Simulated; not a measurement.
## InTe under changes of volume

One of the cells (29.218 Å³/atom); the others are scaled copies at fixed shape and fractional positions:

```xyz
2
Lattice="0.0000 3.0800 3.0800 3.0800 0.0000 3.0800 3.0800 3.0800 0.0000" Properties=species:S:1:pos:R:3 pbc="T T T"
Te    3.0800    3.0800    3.0800
In    0.0000    0.0000    0.0000
```

| Item | Value |
| --- | --- |
| Program | unnamed code |
| Functional | PBEsol |
| Potentials or basis | built-in PAW |
| Cutoff | 420 eV (not typed: the program's choice for these potentials) |
| k mesh | 8 × 8 × 8 |
| Occupations | fermi-dirac, width 0.05 eV |
| Spin | no spin polarisation |

```csv
volume (Å³/atom),energy over the lowest point (meV/atom),pressure (GPa)
27.465,19.51,3.7
28.049,8.64,2.3
28.634,2.33,1.2
29.218,0.00,0.1
29.802,1.20,-0.8
30.387,5.53,-1.6
30.971,?,?
```

Question: What does the run at 30.971 Å³/atom give?

Answer: Energy over the lowest point 12.67 meV/atom; pressure -2.3 GPa.

Worked out: A Birch-Murnaghan fit of order 3 (a polynomial in V^(-2/3)) to the other rows has its minimum at 29.30 Å³/atom with B0 = V·E''(V) = 48 GPa and B' = 5.3. It gives 12.58 meV/atom at 30.971 Å³/atom, against the run's 12.67, and -dE/dV = -2.3 GPa, against -2.3.

Energies are extrapolated to zero smearing.

Caveats: the PAW data sets come from PBE, with cores solved anew for the run's functional, which leaves a small shift of forces and pressure.

Timing: 7 timed runs behind this (PBEsol single point; inputs of 2 atoms) took 1.9 to 3.6 s of wall time each (median 2.5 s), on one thread of Intel Xeon at 2.3 GHz. Launch command: `dft run input.yaml --threads 1 --pin off --max-ram 3584MiB --backend cpu --events-out ev --progress --plain --runs-dir out`. The hosts were shared, and the program was a development build.
